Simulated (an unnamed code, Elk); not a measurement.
**Do Elk and the unnamed code agree on MgAu (Pm-3m)?**

```yaml
crystal:
  lattice:
    - [3.25900, 0.00000, 0.00000]
    - [0.00000, 3.25900, 0.00000]
    - [0.00000, 0.00000, 3.25900]
  atoms:
    - { symbol: Mg, position: [0.50000, 0.50000, 0.50000] }
    - { symbol: Au, position: [0.00000, 0.00000, 0.00000] }
```

Cell and positions are as listed in the database, not relaxed. Both programs use LDA, scalar-relativistic bands, a 8×8×8 mesh for the density and a 16×16×16 mesh for the levels. Elk 11.2.3 with local patches: APW+lo, RKmax 7.5, extra and conduction local orbitals on the fine mesh. The unnamed code: LAPW with a basis error target of 1 meV/atom.

(1) How do the interband spectra along x compare, as means of ε₂ over windows of 3 eV (independent particles; Gaussian lines of σ = 0.15 eV in the unnamed code, Lorentzian lines of half width 0.19 eV in Elk)?

(2) And the Drude plasma energy along x?

## Answers

(1) 

```tsv
window (eV)	Elk	unnamed code	unnamed code/Elk
3 to 6	2.68	2.47	0.92
6 to 9	2.33	2.30	0.99
9 to 12	2.21	2.25	1.02
12 to 15	1.60	1.61	1.01
15 to 18	1.12	1.12	1.00
18 to 21	0.84	0.83	0.98
21 to 24	0.80	0.81	1.01
```

Lorentzian tails move some weight between windows, most of all next to a gap or a strong peak.

(2) Elk's sum at the mesh points (smearing 0.19 eV) gives 8.78 eV, the unnamed code's at the mesh points (smearing 0.027 eV) 8.74 eV, and a sum over the unnamed code's slopes with each state quadratic over its cell 8.86 eV. Sums at mesh points hang on mesh and smearing, so their spread is mostly sampling and not basis.

Known limits: no spin-orbit coupling on heavy atoms; filled d bands lie too high at this level, so their transitions start too early; these sums move with the mesh, by several per cent and more for small sheets.

Wall time with 2 atoms in the input: LDA band structure in the unnamed code, 52 s, on one thread of Intel Xeon 6975P-C (Granite Rapids). The times give a sense of scale. The hosts were shared, so the times are rough. The unnamed code was a development build.
